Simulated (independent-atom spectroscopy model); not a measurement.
# Ion backscattering of Al₂HgSe₄

Material: Al₂HgSe₄, density 5.414 g/cm³ (from a cell in the Crystallography Open Database). Calculated for a thin film: kinematic factor at the mean atomic weight, Rutherford cross section in the laboratory frame with L'Ecuyer screening, area = atoms × cross section. Energy loss, isotope splitting and nuclear resonances are left out, resolution is ideal, and atoms about as light as the ion give no peak.

Input settings:

```yaml
task: "rbs"
elements: ["Al", "Hg", "Se"]
counts: [2, 1, 4]
density: 5.414   # g/cm^3
ion: "He"
ion_energy: 1.5   # MeV
scattering_angle: 150   # deg
```

Conditions: 1.5 MeV ⁴He ions, scattering angle 150°.

| energy (keV) | assignment | relative intensity | kinematic factor | cross section (b/sr) |
| --- | --- | --- | --- | --- |
| 859 | Al | 5.2 | 0.5724 | 0.429 |
| 1241 | Se | 73.1 | 0.8275 | 3.02 |
| 1392 | Hg | 100.0 | 0.9282 | 16.5 |
